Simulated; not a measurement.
# TiPd: relaxation of cell and atoms with LDA

The system is TiPd.

```
Pd Ti
1.0
     3.18000    0.00000    0.00000
     0.00000    3.18000    0.00000
     0.00000    0.00000    3.18000
Pd Ti
1 1
Cartesian
  0.0000 0.0000 0.0000
  1.5900 1.5900 1.5900
```

| Property | Result |
| --- | --- |
| Program | unnamed code |
| Task | relaxation of cell and atoms |
| Functional | LDA |
| Potentials or basis | built-in PAW |
| Cutoff | 420 eV (not typed: the program's choice for these potentials) |
| k mesh | 8 × 8 × 8 |
| Occupations | fermi-dirac, width 0.05 eV |
| Spin | no spin polarisation |

```yaml
Relaxed_volume: 14.93 Å³/atom
Relaxed_cell: a = 3.103 Å, b = 3.103 Å, c = 3.103 Å, α = 90.00°, β = 90.00°, γ = 90.00°
Space_group_after_relaxing_to_0.05_Å: Pm-3m (No. 221)
Energy_gained_by_relaxing: 44.0 meV/atom
Ionic_steps: 5
Pressure_after_relaxing: 0.0 GPa
```

Step by step:
```csv
step,energy change (eV),largest force (eV/Å),volume (Å³)
1,0.0000,0.0000,32.16
2,-0.0868,0.0000,30.16
3,-0.0885,0.0000,29.83
4,-0.0885,0.0000,29.87
5,-0.0880,0.0000,29.87
```

Final structure:
```yaml
crystal:
  lattice:
    - [3.10271, 0.00000, 0.00000]
    - [0.00000, 3.10271, 0.00000]
    - [0.00000, 0.00000, 3.10271]
  atoms:
    - { symbol: Pd, position: [0.00000, 0.00000, 0.00000] }
    - { symbol: Ti, position: [0.50000, 0.50000, 0.50000] }
```

It took 1.5 s on 2 threads of AMD EPYC 9R45 96-Core Processor (Zen 5), with other jobs on the host, peak memory 0.36 GiB.

Caveat: the plane-wave basis is chosen anew once the cell has moved, so the energies of steps on either side of that aren't comparable; the PAW data sets come from PBE, with cores solved anew for the run's functional, which leaves a small shift of forces and pressure. Zero-point motion and thermal expansion aren't in these numbers.
